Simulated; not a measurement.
# ThSi2 (P6/mmm): equation of state

Aim: energy against volume of ThSi2 in PBE, for its equilibrium volume and stiffness.

All numbers are computed with an electronic-structure code; they aren't measurements. Logs are shortened: lines on timing, memory, paths and dates and some standing lists are left out, and cuts for length are marked.

### 1 The structure

The structure is hexagonal, space group P6/mmm (No. 191). The conventional cell has a = 3.985 Å, b = 3.985 Å, c = 4.220 Å, α = 90.00°, β = 90.00°, γ = 120.00°. Th (site symmetry 6/mmm) has 12 Si at 3.12 Å as nearest neighbours. Around Si (site symmetry -6m2) lie 3 Si at 2.30 Å.

### 2 Single point, PBE, 18.57 Å³/atom (volume scaled by 0.96)

File input.yaml:

```yaml
crystal:
  lattice:
    - [3.9311420465, 0.0, 0.0]
    - [-1.9655710232, 3.4044688782, 0.0]
    - [0.0, 0.0, 4.1629659815]
  atoms:
    - { symbol: Th, position: [0.0, 0.0, 0.0] }
    - { symbol: Si, position: [0.6666666667, 0.3333333333, 0.5] }
    - { symbol: Si, position: [0.3333333333, 0.6666666667, 0.5] }
hamiltonian:
  xc: pbe
  pseudopotentials: { kind: paw }
kpoints:
  mp_grid: { grid: [8, 8, 6] }
scf:
  occupations: { method: fermi_dirac, width: 0.05 }
output:
  forces: true
  stress: true
  eigenvalues: true
```

Potentials or basis: built-in PAW.

Launch:

```console
$ dft run input.yaml --threads 2 --pin off --max-ram 5120MiB --backend cpu --events-out ev --progress --plain --runs-dir out
```

Output:

```text
Warning: RAYON_NUM_THREADS=2 ignored (pool sized by the plan → 2); use --threads N
Engine: dft, x86_64-unknown-linux-gnu
Pseudopotentials: kind: paw
Pseudopotential: Th, paw, valence charge 12, recommended cutoff 420 eV (normal), Th.paw
Pseudopotential: Si, paw, valence charge 4, recommended cutoff 420 eV (normal), Si.paw
Functional definition: PBE
  parameter kappa = 0.804
  parameter beta = 0.06672455060314922
  exchange = pbe_x(kappa = kappa, mu = beta*pi^2/3)
  correlation = pbe_c(beta = beta)
Crystal: 3 atoms, lattice volume = 55.715 Å³
Basis set: ecut = 420 eV, 1105 PW (Γ), exchange–correlation on 54×54×60 points (8 copies of the dense FFT grid, shifted against one another)
Bands: 14, of which v1, the nominal top of the filled ones, is band 10 counted from 1 (9 counted from 0)
Symmetry: 24 space group operations
Space group: P6/mmm (ITA 191), of the structure as read, at distance tolerance 3.8e-5 Å
k-points: 40 of 384
Non-local potential: Th, projectors of the file, l = 0: 3, l = 1: 2, l = 2: 2, l = 3: 3
Non-local potential: Si, projectors of the file, l = 0: 2, l = 1: 2, l = 2: 2
PAW form: soft (Blöchl's): semilocal exchange-correlation on the pseudo side does not see the compensation charge
PAW one-centre angular grid: Th, 590 points (default); XC on 64 Gauss nodes
PAW one-centre angular grid: Si, 110 points (default); XC on 64 Gauss nodes
Initial density: superposition of atomic densities (neutral atoms: chi_scale 0, normalization atom), corrected by the library's trained network
Initial wavefunctions: pseudopotential atomic-orbital guess
Functional: x = pbe(κ = 0.804, μ = 0.2195149727645171), c = pbe(β = 0.06672455060314922)
SCF iter   1: F=—  HF=-14506.911241 eV  |F-HF|=—  |Δ(HF+E_count)|=         —  Δρ=3.35e-3  dr2=4.47e-3  ethr=1.77e-3  ⟨swp⟩=5.5  Hψ=3298  notcnv=0
preconditioner: auto → none  [metal: Δε(μ)=0.090 eV  Ē_g=10.544 eV  σ=0.050 eV  W_gap=0.39  n_scr=8 (ndim 8)  ℏωp=21.1 eV  f_vac=0.000  D(μ)=1.18/eV (n_scr^D=8)  sad-step TF]
SCF iter   2: F=—  HF=-14506.910971 eV  |F-HF|=—  |Δ(HF+E_count)|=   2.69e-4  Δρ=2.00e-3  dr2=1.99e-3  ethr=2.24e-5  ⟨swp⟩=1.6  Hψ=985  notcnv=0
SCF iter   3: F=—  HF=-14506.910960 eV  |F-HF|=—  |Δ(HF+E_count)|=   1.15e-5  Δρ=5.14e-4  dr2=4.34e-4  ethr=9.94e-6  ⟨swp⟩=2.0  Hψ=956  notcnv=0
SCF iter   4: F=—  HF=-14506.910830 eV  |F-HF|=—  |Δ(HF+E_count)|=   1.30e-4  Δρ=1.57e-4  dr2=1.79e-5  ethr=2.17e-6  ⟨swp⟩=2.0  Hψ=799  notcnv=0
SCF iter   5: F=—  HF=-14506.910850 eV  |F-HF|=—  |Δ(HF+E_count)|=   2.07e-5  Δρ=8.24e-5  dr2=5.62e-6  ethr=8.95e-8  ⟨swp⟩=2.2  Hψ=931  notcnv=0
SCF iter   6: F=—  HF=-14506.910850 eV  |F-HF|=—  |Δ(HF+E_count)|=   3.19e-7  Δρ=2.62e-5  dr2=2.60e-7  ethr=2.81e-8  ⟨swp⟩=2.5  Hψ=877  notcnv=0
SCF iter   7: F=-14506.910850 eV  HF=-14506.910850 eV  |F-HF|=5.14e-8  |Δ(HF+E_count)|=   8.07e-8  Δρ=1.16e-5  dr2=8.84e-8  ethr=5.00e-10  ⟨swp⟩=6.0  Hψ=2679  notcnv=0
SCF 1 converged in 7 iterations: F = -14506.910850 eV  dr2 = 8.84e-8
SCF converged after 7 iterations
Free energy (F): -14506.910850 eV
Harris-Foulkes:  -14506.910850 eV  (|F-HF|=5.14e-8)
Internal energy: -14506.901109 eV  (E = F + TS)
E sigma→0 (E₀):  -14506.905980 eV
Entropy (-TS):   -0.009741 eV (-3.247 meV/atom)
Fermi energy:    14.658489 eV
--- Per-component energies (eV) ---
  E_band       = 55.229985
  E_kinetic    = 317.704698
  E_local      = -316.508921  (includes V_loc(G=0)·N_el)
  E_nonlocal   = 212.546866
  E_hartree    = 85.946610
  E_xc         = -504.156202
  E_vxc        = -277.768050  (∫ρ·V_xc dr)
  E_paw        = -13075.487464  (= ΣΔE_a)
  E_vpaw       = -52.638130  (= ΣTr[D̂ρ^β])
  E_aug_tail   = 0.000012  (compensation charges beyond the density's cutoff)
  E_ewald      = -1226.946707
  E_smearing   = -0.009741  (= −TS)
  E_closure    = 0.000000  (closes the sum)
  Σ components = -14506.910850   (vs F -14506.910850, Δ=0.00e0)
--- Forces (eV/Å), atoms counted from 1 ---
  atom   1  Th     0.00000000    -0.00000000     0.00000000
  atom   2  Si     0.00000000     0.00000000     0.00000000
  atom   3  Si     0.00000000    -0.00000000    -0.00000000
  max |Σ_I F_I| component: 1.11e-16 eV/Å
--- Stress (GPa, compression-positive) ---
       15.582955       0.000000       0.000000
        0.000000      15.582955      -0.000000
        0.000000      -0.000000       8.476369
  P = ⅓ Tr σ = 13.2141 GPa (132.141 kbar)
--- Band table (eV; the first three rows and the last of 40) ---
  k-point 0: bands = ["-24.4212", "-2.6410", "-2.1580", "-2.1580", "2.2222", "11.0790", "11.0790", "12.1987", "12.3930", "13.2823", "15.0201", "15.0201", "16.4839", "16.4839"]
  k-point 1: bands = ["-24.4172", "-2.9067", "-2.1429", "-2.1429", "2.7434", "10.8443", "11.1968", "11.1968", "13.4848", "13.4849", "14.4743", "14.4743", "16.0898", "16.0898"]
  k-point 2: bands = ["-24.4093", "-3.3460", "-2.1123", "-2.1123", "3.8377", "9.2878", "11.4771", "11.4771", "13.6860", "13.6860", "14.0822", "14.8698", "15.3103", "15.3103"]
  k-point 39: bands = ["-24.3483", "-2.9431", "-2.9238", "-2.6566", "4.7487", "5.7415", "10.4362", "12.0136", "12.7031", "15.7187", "15.7978", "16.6828", "16.9675", "17.0116"]
```

Wall time 0.93 s (2 threads of Intel Xeon Platinum 8488C (Sapphire Rapids), shared host); peak memory 0.4 GiB.

What came out:

- Free energy: -14506.9109 eV
- Pressure: 13.2 GPa
- Band gap on the k mesh: none (metal or under the smearing width)

Caveat: spin-orbit coupling is left out, which moves the levels of the heavy elements.

### 3 Single point, PBE, 18.96 Å³/atom (volume scaled by 0.98)

input.yaml: that of step 2 with these lines changed.

```diff
@@ -2,5 +2,5 @@
   lattice:
-    - [3.9311420465, 0.0, 0.0]
-    - [-1.9655710232, 3.4044688782, 0.0]
-    - [0.0, 0.0, 4.1629659815]
+    - [3.9582542277, 0.0, 0.0]
+    - [-1.9791271138, 3.4279487158, 0.0]
+    - [0.0, 0.0, 4.191676999]
   atoms:
@@ -20 +20,5 @@
   eigenvalues: true
+  write_density: true
+  write_potential: true
+  elf: true
+  volumetric_format: npy
```

Potentials or basis: built-in PAW.

Launch:

```console
$ dft run input.yaml --threads 2 --pin off --max-ram 5120MiB --backend cpu --events-out ev --progress --plain --runs-dir out
```

Wall time 1.5 s (2 threads of Intel Xeon Platinum 8488C (Sapphire Rapids), shared host); peak memory 0.42 GiB.

The run converged. Its results:

```
Free energy            : -14506.9943 eV
Pressure               : 9.9 GPa
Band gap on the k mesh : none (metal or under the smearing width)
```

Caveat: spin-orbit coupling is left out, which moves the levels of the heavy elements.

### 4 Single point, PBE, 19.35 Å³/atom

input.yaml: that of step 3 with these lines changed.

```diff
@@ -2,5 +2,5 @@
   lattice:
-    - [3.9582542277, 0.0, 0.0]
-    - [-1.9791271138, 3.4279487158, 0.0]
-    - [0.0, 0.0, 4.191676999]
+    - [3.985, 0.0, 0.0]
+    - [-1.9925, 3.4511112341, 0.0]
+    - [0.0, 0.0, 4.22]
   atoms:
@@ -20,5 +20 @@
   eigenvalues: true
-  write_density: true
-  write_potential: true
-  elf: true
-  volumetric_format: npy
```

Potentials or basis: built-in PAW.

Launch:

```console
$ dft run input.yaml --threads 2 --pin off --max-ram 5120MiB --backend cpu --events-out ev --progress --plain --runs-dir out
```

Output:

```text
Warning: RAYON_NUM_THREADS=2 ignored (pool sized by the plan → 2); use --threads N
[... 9 set-up lines as earlier in the session ...]
Crystal: 3 atoms, lattice volume = 58.036 Å³
Basis set: ecut = 420 eV, 1143 PW (Γ), exchange–correlation on 54×54×60 points (8 copies of the dense FFT grid, shifted against one another)
Bands: 14, of which v1, the nominal top of the filled ones, is band 10 counted from 1 (9 counted from 0)
[... 1 set-up line as earlier in the session ...]
[... 37 lines left out ...]
  E_paw        = -13075.236409  (= ΣΔE_a)
  E_vpaw       = -52.461799  (= ΣTr[D̂ρ^β])
  E_aug_tail   = 0.000012  (compensation charges beyond the density's cutoff)
  E_ewald      = -1210.364314
  E_smearing   = -0.010999  (= −TS)
  E_closure    = 0.000000  (closes the sum)
  Σ components = -14507.054927   (vs F -14507.054927, Δ=0.00e0)
--- Forces (eV/Å), atoms counted from 1 ---
  atom   1  Th    -0.00000000     0.00000000     0.00000000
  atom   2  Si     0.00000000     0.00000000     0.00000000
  atom   3  Si     0.00000000    -0.00000000     0.00000000
  max |Σ_I F_I| component: 1.48e-16 eV/Å
--- Stress (GPa, compression-positive) ---
        9.083794       0.000000       0.000000
        0.000000       9.083794      -0.000000
        0.000000      -0.000000       2.523993
  P = ⅓ Tr σ = 6.8972 GPa (68.972 kbar)
--- Band table (eV; the first three rows and the last of 40) ---
  k-point 0: bands = ["-25.2049", "-3.3522", "-2.9404", "-2.9404", "1.8012", "10.5431", "10.5431", "11.6805", "11.7295", "12.5640", "14.3856", "14.3856", "15.7961", "15.7961", "16.9527", "16.9527", "17.2348", "17.5017"]
  k-point 1: bands = ["-25.2017", "-3.5709", "-2.9277", "-2.9277", "2.2596", "10.2400", "10.6572", "10.6572", "12.7600", "12.9187", "13.8669", "13.8669", "15.4300", "15.4300", "16.7504", "16.8654", "16.8654", "17.2362"]
  k-point 2: bands = ["-25.1954", "-3.9441", "-2.9021", "-2.9021", "3.2393", "8.7238", "10.9279", "10.9279", "13.1155", "13.1155", "13.3377", "14.2766", "14.6892", "14.6892", "15.4690", "16.8185", "16.8185", "17.0782"]
  k-point 39: bands = ["-25.1456", "-3.6103", "-3.6068", "-3.3740", "4.2947", "5.2561", "9.7974", "11.4011", "12.0041", "15.0337", "15.1112", "15.9562", "16.2336", "16.2672", "16.4055", "16.9068", "17.4530", "18.0815"]
```

It took 1.2 s on 2 threads of Intel Xeon Platinum 8488C (Sapphire Rapids), shared host; peak memory 0.41 GiB.

What came out:

- Free energy: -14507.0549 eV
- Pressure: 6.9 GPa
- Band gap on the k mesh: none (metal or under the smearing width)

Caveat: spin-orbit coupling is left out, which moves the levels of the heavy elements.

### 5 Single point, PBE, 19.73 Å³/atom (volume scaled by 1.02)

input.yaml: that of step 4 with these lines changed.

```diff
@@ -2,5 +2,5 @@
   lattice:
-    - [3.985, 0.0, 0.0]
-    - [-1.9925, 3.4511112341, 0.0]
-    - [0.0, 0.0, 4.22]
+    - [4.0113914976, 0.0, 0.0]
+    - [-2.0056957488, 3.4739669415, 0.0]
+    - [0.0, 0.0, 4.2479478343]
   atoms:
@@ -20 +20,5 @@
   eigenvalues: true
+  write_density: true
+  write_potential: true
+  elf: true
+  volumetric_format: npy
```

Launch:

```console
$ dft run input.yaml --threads 2 --pin off --max-ram 5120MiB --backend cpu --events-out ev --progress --plain --runs-dir out
```

It took 1.4 s on 2 threads of Intel Xeon Platinum 8488C (Sapphire Rapids), shared host; peak memory 0.43 GiB.

It converged, with:

- Free energy: -14507.0951 eV
- Pressure: 4.2 GPa
- Band gap on the k mesh: none (metal or under the smearing width)

Caveat: spin-orbit coupling is left out, which moves the levels of the heavy elements.

### 6 Single point, PBE, 20.12 Å³/atom (volume scaled by 1.04)

input.yaml: that of step 5 with these lines changed.

```diff
@@ -2,5 +2,5 @@
   lattice:
-    - [4.0113914976, 0.0, 0.0]
-    - [-2.0056957488, 3.4739669415, 0.0]
-    - [0.0, 0.0, 4.2479478343]
+    - [4.0374402242, 0.0, 0.0]
+    - [-2.0187201121, 3.4965258005, 0.0]
+    - [0.0, 0.0, 4.2755326841]
   atoms:
```

Potentials or basis: built-in PAW.

Launch:

```console
$ dft run input.yaml --threads 2 --pin off --max-ram 5120MiB --backend cpu --events-out ev --progress --plain --runs-dir out
```

Wall time 1.4 s (2 threads of Intel Xeon Platinum 8488C (Sapphire Rapids), shared host); peak memory 0.42 GiB.

The run converged. Its results:

```
Free energy            : -14507.1170 eV
Pressure               : 1.9 GPa
Band gap on the k mesh : none (metal or under the smearing width)
```

Caveat: spin-orbit coupling is left out, which moves the levels of the heavy elements.

### 7 Single point, PBE, 20.51 Å³/atom (volume scaled by 1.06)

input.yaml: that of step 6 with these lines changed.

```diff
@@ -2,5 +2,5 @@
   lattice:
-    - [4.0374402242, 0.0, 0.0]
-    - [-2.0187201121, 3.4965258005, 0.0]
-    - [0.0, 0.0, 4.2755326841]
+    - [4.0631570974, 0.0, 0.0]
+    - [-2.0315785487, 3.5187972659, 0.0]
+    - [0.0, 0.0, 4.3027661106]
   atoms:
@@ -20,5 +20 @@
   eigenvalues: true
-  write_density: true
-  write_potential: true
-  elf: true
-  volumetric_format: npy
```

Launch:

```console
$ dft run input.yaml --threads 2 --pin off --max-ram 5120MiB --backend cpu --events-out ev --progress --plain --runs-dir out
```

Wall time 1.2 s (2 threads of Intel Xeon Platinum 8488C (Sapphire Rapids), shared host); peak memory 0.42 GiB.

The run converged. Its results:

```yaml
Free_energy: -14507.1226 eV
Pressure: -0.3 GPa
Band_gap_on_the_k_mesh: none (metal or under the smearing width)
```

Caveat: spin-orbit coupling is left out, which moves the levels of the heavy elements.

### 8 Equation of state, PBE

No new run: the results of the series are fitted here.

Results:

| Item | Value |
| --- | --- |
| Equilibrium volume | 20.45 Å³/atom (rough: see the caveat) |
| Bulk modulus at fixed shape and positions | 108 GPa (rough) |

Energy against volume, from the lowest point:
```tsv
volume (Å³/atom)	energy (meV/atom)
18.572	70.57
18.959	42.74
19.345	22.55
19.732	9.17
20.119	1.84
20.506	0.00
```

Caveat: the minimum lies near or beyond the end of the volumes run; the cell was scaled at fixed shape and fractional positions, which overstates the stiffness of a crystal with free parameters, most of all of layers and chains; spin-orbit coupling is left out, which moves the levels of the heavy elements.
